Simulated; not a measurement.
Li2S under changes of volume

One of the cells (15.344 Å³/atom); the others are scaled copies at fixed shape and fractional positions:

```
CELL_PARAMETERS angstrom
0.00000 2.84450 2.84450
2.84450 0.00000 2.84450
2.84450 2.84450 0.00000
ATOMIC_POSITIONS crystal
S 0.00000 0.00000 0.00000
Li 0.75000 0.75000 0.75000
Li 0.25000 0.25000 0.25000
```

| Quantity | Value |
| --- | --- |
| Program | unnamed code |
| Functional | LDA |
| Potentials or basis | all-electron LAPW, scalar-relativistic |
| Cutoff | 152 eV (chosen from the basis error) |
| Basis error allowed | 0.002 eV/atom |
| k mesh | 8 × 8 × 8 |
| Occupations | fermi-dirac, width 0.05 eV |
| Spin | no spin polarisation |

```tsv
volume (Å³/atom)	energy over the lowest point (meV/atom)	pressure (GPa)	gap on the mesh (eV)
14.423	0.00	-0.1	3.12
14.730	1.12	-1.0	3.14
15.037	3.89	-1.9	3.15
15.344	?	?	?
15.650	13.89	-3.3	3.18
15.957	20.80	-3.9	3.19
16.264	28.81	-4.4	3.20
```

**Question.** What does the run at 15.344 Å³/atom give?

**Answer.** Energy over the lowest point 8.21 meV/atom; pressure -2.6 GPa; gap on the mesh 3.17 eV.

Worked out: A Birch-Murnaghan fit of order 3 (a polynomial in V^(-2/3)) to the other rows has its minimum at 14.39 Å³/atom, just outside them, with B0 = V·E''(V) = 47 GPa and B' = 4.1. It gives 8.22 meV/atom at 15.344 Å³/atom, against the run's 8.21, and -dE/dV = -2.6 GPa, against -2.6. A straight line through the other rows of the gap, of slope 0.661 eV per unit of ln V, gives 3.16 eV, against the run's 3.17.

Energies are extrapolated to zero smearing.

A mesh can miss the band edges.

Time and hardware: 7 timed runs behind this (LDA single point; inputs of 3 atoms) took 1 to 2.4 s of wall time each (median 1.3 s), on 2 threads of AMD EPYC 7R13 (Zen 3). Launch command: `dft run input.yaml --threads 2 --pin off --max-ram 6144MiB --backend cpu --events-out ev --progress --plain --runs-dir out`. The hosts were shared, so the times are rough. The program was a development build.
